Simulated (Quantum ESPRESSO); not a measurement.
Wanted: the native input for a Quantum ESPRESSO 7.5 run.

```
Task                : single point
Functional          : PBEsol
Potentials or basis : GBRV 1.5 PBEsol
Cutoff              : 612 eV
Density cutoff      : 4898 eV
k mesh              : 11 × 11 × 11
Occupations         : fermi-dirac, width 0.05 eV
Spin                : no spin polarisation
Mixing beta         : 0.5
Most SCF iterations : 120
SCF threshold       : 6e-10 Ry
```

TiPd2:

```xyz
3
Lattice="-1.6374 1.6374 4.3882 1.6374 -1.6374 4.3882 1.6374 1.6374 -4.3882" Properties=species:S:1:pos:R:3 pbc="T T T"
Pd    0.0000    0.0000    3.0115
Pd    0.0000    0.0000    5.7650
Ti    0.0000    0.0000    0.0000
```

The cell comes from a database or a generator and needn't be the stable form of this composition.

These files were run (other wordings do the same):

pw.in

```
&CONTROL
  calculation = 'scf'
  prefix = 'pwscf'
  outdir = './tmp'
  pseudo_dir = './pseudo'
  tprnfor = .true.
  tstress = .true.
  disk_io = 'low'
/
&SYSTEM
  ibrav = 0
  celldm(1) = 8
  nat = 3
  ntyp = 2
  ecutwfc = 45
  ecutrho = 360
  nbnd = 31
  occupations = 'smearing'
  smearing = 'fd'
  degauss = 0.00367493
/
&ELECTRONS
  conv_thr = 6d-10
  electron_maxstep = 120
  mixing_beta = 0.5
/
ATOMIC_SPECIES
Pd   106.4200 pd_pbesol_v1.4.uspp.F.UPF
Ti    47.8670 ti_pbesol_v1.4.uspp.F.UPF
CELL_PARAMETERS alat
 -0.3867792221262   0.3867792221262   1.0365698176306
  0.3867792221262  -0.3867792221262   1.0365698176306
  0.3867792221262   0.3867792221262  -1.0365698176306
ATOMIC_POSITIONS crystal
Pd     0.3431350000    0.3431350000    0.0000000000
Pd     0.6568650000    0.6568650000    0.0000000000
Ti     0.0000000000    0.0000000000    0.0000000000
K_POINTS automatic
11 11 11 0 0 0
```

pp_density.in

```
&INPUTPP
  prefix = 'pwscf'
  outdir = './tmp'
  filplot = 'density.dat'
  plot_num = 0
/
&PLOT
  nfile = 1
  filepp(1) = 'density.dat'
  iflag = 3
  output_format = 6
  fileout = 'density.cube'
/
```

pp_potential.in

```
&INPUTPP
  prefix = 'pwscf'
  outdir = './tmp'
  filplot = 'potential.dat'
  plot_num = 11
/
&PLOT
  nfile = 1
  filepp(1) = 'potential.dat'
  iflag = 3
  output_format = 6
  fileout = 'potential.cube'
/
```

Potentials or basis: GBRV 1.5 PBEsol.

Launch:

```sh
$ OMP_NUM_THREADS=1 mpirun -n 2 pw.x -nk 2 -in pw.in > pw.out
$ OMP_NUM_THREADS=1 mpirun -n 1 pp.x -in pp_density.in > pp_density.out
$ OMP_NUM_THREADS=1 mpirun -n 1 pp.x -in pp_potential.in > pp_potential.out
```

It gave:

```
Pressure               : -8.4 GPa
Largest force          : 0.083 eV/Å
Band gap on the k mesh : none (metal or under the smearing width)
```

Wall time 2.6 min on 2 MPI ranks on Intel(R) Xeon(R) 6975P-C (Granite Rapids) (shared host), peak memory 0.36 GiB a rank.
